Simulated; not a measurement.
# VS2: band structure with LDA+D4+U

VS2:

```xyz
3
Lattice="3.2697 0.0000 0.0000 -1.6348 2.8316 0.0000 0.0000 0.0000 5.9331" Properties=species:S:1:pos:R:3 pbc="T T T"
V     0.0000    0.0000    0.0000
S     0.0000    1.8877    1.4202
S     1.6348    0.9439    4.5128
```

The cell is a database's computed one.

| Item | Value |
| --- | --- |
| Program | unnamed code |
| Task | band structure |
| Functional | LDA |
| Dispersion | D4 |
| Potentials or basis | built-in PAW |
| Cutoff | 420 eV (not typed: the program's choice for these potentials) |
| k mesh | 9 × 9 × 5 |
| Occupations | gaussian, width 0.05 eV |
| Spin | collinear spin, random start |
| Starting moments | [-1.26, 0.0, 0.0] μB |
| Hubbard terms | V d U = 4.5 eV |
| Path | [["G", "M", "K", "G", "A", "L", "H", "A"], ["L", "M"], ["K", "H"]] |
| Points for each segment of the path | 14 |
| Hubbard projectors | ortho-atomic (the default) |
| Double counting | fll (the default) |

```
Pressure               : -3.7 GPa
Largest force          : 0.150 eV/Å
Band gap on the k mesh : none (metal or under the smearing width)
Net moment             : -1.01 μB per cell
Absolute moment        : 1.84 μB per cell
Site moments           : V -1.22; S +0.16 μB
```

Forces on the atoms (eV/Å):
```
V    0.000  0.000  0.000
S    0.000  0.000 -0.150
S    0.000  0.000  0.150
```

Stress tensor (GPa, compression positive):
```
-2.67  0.00  0.00
 0.00 -2.67  0.00
 0.00  0.00 -5.66
```

Levels at the corners of the path, in eV from the Fermi level:
Spin up:
```tsv
point	band 8	band 9	band 10	band 11	band 12	band 13	band 14	band 15	band 16	band 17
Γ	-2.86	-2.86	-0.76	0.02	0.02	1.25	1.25	2.04	3.31	3.31
M	-4.64	-3.12	-2.98	-2.79	-1.77	0.91	1.88	2.96	3.64	3.81
K	-4.59	-4.59	-3.10	-2.94	-2.94	2.06	2.06	2.79	2.87	2.87
Γ	-2.86	-2.86	-0.76	0.02	0.02	1.25	1.25	2.04	3.31	3.31
A	-2.93	-2.83	-2.83	-0.08	-0.08	1.24	1.24	2.67	3.48	3.48
L	-5.14	-3.17	-2.90	-1.90	-1.58	0.65	1.85	3.01	3.53	4.25
H	-4.80	-4.53	-3.55	-2.63	-2.63	1.92	1.92	2.83	3.28	3.28
A	-2.93	-2.83	-2.83	-0.08	-0.08	1.24	1.24	2.67	3.48	3.48
L	-5.14	-3.17	-2.90	-1.90	-1.58	0.65	1.85	3.01	3.53	4.25
M	-4.64	-3.12	-2.98	-2.79	-1.77	0.91	1.88	2.96	3.64	3.81
K	-4.59	-4.59	-3.10	-2.94	-2.94	2.06	2.06	2.79	2.87	2.87
H	-4.80	-4.53	-3.55	-2.63	-2.63	1.92	1.92	2.83	3.28	3.28
```
Spin down:
```csv
point,band 10,band 11,band 12,band 13,band 14,band 15,band 16,band 17
Γ,-2.16,-0.65,-0.65,-0.65,0.21,0.21,2.82,2.82
M,-3.46,-2.93,-2.10,-1.64,0.19,0.31,2.45,2.84
K,-3.16,-3.16,-3.04,-2.09,0.71,0.71,1.68,1.68
Γ,-2.16,-0.65,-0.65,-0.65,0.21,0.21,2.82,2.82
A,-2.84,-1.12,-0.66,-0.66,0.11,0.11,2.98,2.98
L,-3.53,-2.29,-1.84,-1.45,0.06,0.31,2.51,3.00
H,-3.49,-2.97,-2.97,-2.07,0.45,0.45,2.35,2.35
A,-2.84,-1.12,-0.66,-0.66,0.11,0.11,2.98,2.98
L,-3.53,-2.29,-1.84,-1.45,0.06,0.31,2.51,3.00
M,-3.46,-2.93,-2.10,-1.64,0.19,0.31,2.45,2.84
K,-3.16,-3.16,-3.04,-2.09,0.71,0.71,1.68,1.68
H,-3.49,-2.97,-2.97,-2.07,0.45,0.45,2.35,2.35
```

Eigenvalues of the final occupation matrices:
```tsv
site	spin	trace	eigenvalues
site 1	1	1.08	0.09 0.13 0.13 0.37 0.37
site 1	2	2.57	0.31 0.31 0.51 0.51 0.94
```

Wall time 26 s on 2 threads of AMD EPYC 9R14 (Zen 4), on a shared host, peak memory 0.89 GiB.

Caveat: the magnetic or orbital state may not be the lowest; the PAW data sets come from PBE, with cores solved anew for the run's functional, which leaves a small shift of forces and pressure; the dispersion damping was fitted for another functional or another form of the correction. The state reached can hang on the start; a lower one may exist.
